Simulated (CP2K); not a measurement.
**HgS in CP2K: the effect of functional**

Crystal: HgS.

```
CELL_PARAMETERS angstrom
4.13778 0.00000 0.00000
2.06889 3.58342 0.00000
2.06889 1.19447 3.37848
ATOMIC_POSITIONS crystal
Hg 0.00000 0.00000 0.00000
S 0.75000 0.75000 0.75000
```

Measurements of this composition are mostly on another form, of space group No. 152.

Alike in all runs:

* Program: CP2K 2026.2
* Task: band structure
* Potentials or basis: POTENTIAL_UZH Hg GTH-PBE-q12, S GTH-PBE-q6; TZVP-MOLOPT-PBE-GTH basis
* Density cutoff: 9184 eV
* k mesh: 8 × 8 × 8
* Occupations: fermi-dirac, width 0.05 eV
* Spin: no spin polarisation

Q: One run gave: pressure 0.6 GPa. Which functional did it use?
A. BEEF-vdW
B. PBEsol
C. LDA
D. AM05
E. BLYP

A: C.

```csv
functional,pressure (GPa)
LDA,0.6
PBEsol,2.0
AM05,2.4
BLYP,9.4
BEEF-vdW,6.9
r2SCAN,1.6
```

Caveats: the potentials were made for another functional, which shifts forces and pressure; the basis of atomic orbitals isn't converged, which shifts pressures, moduli and gaps.

Runs at the PBE level aren't shown here.

Wall times with 2 atoms in the input: AM05 band structure, 34 s; LDA band structure, 34 s; BLYP band structure, 36 s; PBEsol band structure, 36 s; BEEF-vdW band structure, 40 s; r2SCAN band structure, 73 s. They ran on one thread of Arm Neoverse V2. Each time covers all that its run computed. The hosts were shared, so the times are rough.
